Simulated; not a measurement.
**ZnS with Cd replacing Zn, one structure, two calculations**

Cell: a supercell of ZnS (space group P6_3mc) built from an entry of the Crystallography Open Database (COD), with the ions relaxed around the defect (PBE).

Space group P3m1 (No. 156); a = 7.6454, c = 12.5200 Å, γ = 120.00°.

```csv
site,Wyckoff,site symmetry,x,y,z
Cd,1a,3m.,0.0000,0.0000,0.0019
Zn2,3d,.m.,0.0012,0.5006,0.0004
Zn5,1a,3m.,0.0000,0.0000,0.5004
Zn6,3d,.m.,0.9995,0.4997,0.4997
Zn9,3d,.m.,0.1686,0.3372,0.2531
Zn11,1c,3m.,0.6667,0.3333,0.2497
Zn13,3d,.m.,0.3356,0.1678,0.7467
Zn14,1b,3m.,0.3333,0.6667,0.7497
S17,1a,3m.,0.0000,0.0000,0.2006
S18,3d,.m.,0.0005,0.5002,0.1875
S21,1a,3m.,0.0000,0.0000,0.6873
S22,3d,.m.,0.0014,0.5007,0.6858
S25,3d,.m.,0.1669,0.3339,0.4395
S27,1c,3m.,0.6667,0.3333,0.4371
S29,3d,.m.,0.3505,0.1752,0.9326
S30,1b,3m.,0.3333,0.6667,0.9373
```

One atom of each set is listed.

First run. Computed with an electronic-structure code: DFT, PBE, plane waves and PAW, scalar-relativistic, 420 eV cutoff, Γ-centred 3×3×2 k-points, Fermi–Dirac smearing 0.01 eV.

| site | V_zz (10²¹ V/m²) | η |
| --- | --- | --- |
| Cd | 0.18 | 0.00 |
| Zn2 | -0.93 | 0.55 |
| Zn5 | 0.093 | 0.00 |
| Zn6 | 0.14 | 0.37 |
| Zn9 | -0.59 | 0.34 |
| Zn13 | 0.38 | 0.21 |
| Zn14 | -0.034 | 0.00 |
| S17 | -0.98 | 0.00 |
| S18 | 0.38 | 0.55 |
| S22 | -0.46 | 0.85 |
| S25 | -0.62 | 0.50 |
| S27 | 0.21 | 0.00 |
| S29 | -1.80 | 0.46 |
| S30 | 0.41 | 0.00 |

Second run. The same atoms and settings, except that the functional is r2SCAN and the cutoff is 500 eV.

Problem. What does the second run give?

Solution. 

```
site    V_zz     η  change of V_zz
  Cd    0.16  0.00           -0.02
 Zn2   -0.94  0.51           -0.01
 Zn5   0.098  0.00            0.00
 Zn6    0.14  0.31            0.00
 Zn9   -0.60  0.32           -0.01
Zn13    0.38  0.24            0.00
Zn14  -0.019  0.00           +0.02
 S17   -1.04  0.00           -0.06
 S18    0.35  0.50           -0.03
 S22   -0.48  0.77           -0.02
 S25   -0.63  0.51           -0.01
 S27    0.22  0.00           +0.01
 S29   -1.84  0.45           -0.04
 S30    0.40  0.00           -0.01
```

The largest change of V_zz is on S17, from -0.98 to -1.04. In per cent, |V_zz| changes by +1 on Zn, 0 to +6 on S (all sites that start above 0.5). The table leaves out 2 of the 16 sites, with |V_zz| up to 0.10; their tensors move by 0.01 at most along any direction. The statements above cover all sites.

The defect repeats with the cell of 32 atoms, so it feels its images: sites between two images don't show the values beside a lone defect, and zeros or small values of η there can come from the images' arrangement. S and Zn carry a gradient in the pure host already, so the values there aren't the defect's effect alone. The relaxation keeps the site symmetry 3m of the start, so the impurity can move only along its axis; a start off the site could end lower. Without spin–orbit coupling (the program notes it for Cd) the gradients can shift by some per cent, and by up to a factor of two, as the program warns.
For the second run: With these PAW files V_zz is typically within 2 to 3 % of all-electron values, but misses above 10 % occur on Zn.

Timing: of two timed runs behind this (inputs of 32 atoms), the shorter took 3.1 min of wall time and the longer 3.6 min, on one thread of Intel Xeon Platinum 8375C (Ice Lake). Launch command: `dft run input.yaml --threads 1 --pin off --max-ram 3072MiB --backend cpu --events-out ev --progress --plain --runs-dir out`. The machines were shared, and the program was a development build.
